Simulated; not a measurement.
Crystal: CuCl2.

```
Cu Cl
1.0
    -2.25486    2.25486    6.85990
     2.25486   -2.25486    6.85990
     2.25486    2.25486   -6.85990
Cu Cl
1 2
Direct
  0.00000 0.00000 0.00000
  0.00000 0.50000 0.50000
  0.50000 0.00000 0.50000
```

Measurements of this composition are mostly on another form, of space group No. 12.

Base run:

```yaml
Program: an electronic-structure code
Functional: r2SCAN
Potentials_or_basis: built-in PAW
Cutoff: "500 eV (not typed: the program's choice for these potentials)"
k_mesh: 8 × 8 × 8
Occupations: fermi-dirac, width 0.05 eV
Spin: no spin polarisation
```

Its results: band gap on the k mesh none (metal or under the smearing width); pressure -0.3 GPa.

The run is repeated on the same cell with these changes: functional from r2SCAN to revPBE; cutoff from 500 eV (not typed: the program's choice for these potentials) to 420 eV (not typed: the program's choice for these potentials). What comes out?

Band gap on the k mesh none (metal or under the smearing width); pressure 1.0 GPa.

Caveats: an odd number of electrons without spin polarisation forces a metal; a magnetic or distorted state may lie lower; the run has no spin polarisation; semilocal functionals often make such compounds metallic where correlation or magnetic order opens a gap, which also shifts bond lengths; the PAW data sets come from PBE, with cores solved anew for the run's functional, which leaves a small shift of forces and pressure.

Wall-clock times with 3 atoms in the input: revPBE band structure, 9.8 s; r2SCAN band structure, 24 s. They ran on 2 threads of Arm Neoverse V2. Launch command: `dft run input.yaml --threads 2 --pin off --max-ram 5632MiB --backend cpu --events-out ev --progress --plain --runs-dir out`. Each time covers all that its run computed. The hosts were shared, so the times are rough. The program was a development build.
